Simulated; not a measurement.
AlP:

```xyz
2
Lattice="0.0000 2.7255 2.7255 2.7255 0.0000 2.7255 2.7255 2.7255 0.0000" Properties=species:S:1:pos:R:3 pbc="T T T"
P     4.0882    4.0882    4.0882
Al    0.0000    0.0000    0.0000
```

Base run:

* Program: an electronic-structure code
* Functional: HSE06
* Potentials or basis: all-electron PAW datasets made for the crystal
* Cutoff: 290 eV (chosen from the basis error)
* k mesh: 6 × 6 × 6
* Occupations: fermi-dirac, width 0.05 eV
* Spin: no spin polarisation

Its results: band gap on the k mesh 2.26 eV, indirect (least direct gap 4.29 eV); pressure 1.3 GPa.

**Question.** The run is repeated on the same cell with these changes: functional from HSE06 to PBE0. What comes out?

**Answer.** Band gap on the k mesh 2.94 eV, indirect (least direct gap 4.96 eV); pressure 1.1 GPa.

A k mesh can miss the band edges.

Wall times with 2 atoms in the input: HSE06 single point, 98 s; PBE0 single point, 99 s. They ran on one thread of Arm Neoverse V2. Each time covers all that its run computed. The hosts were shared, and the program was a development build.
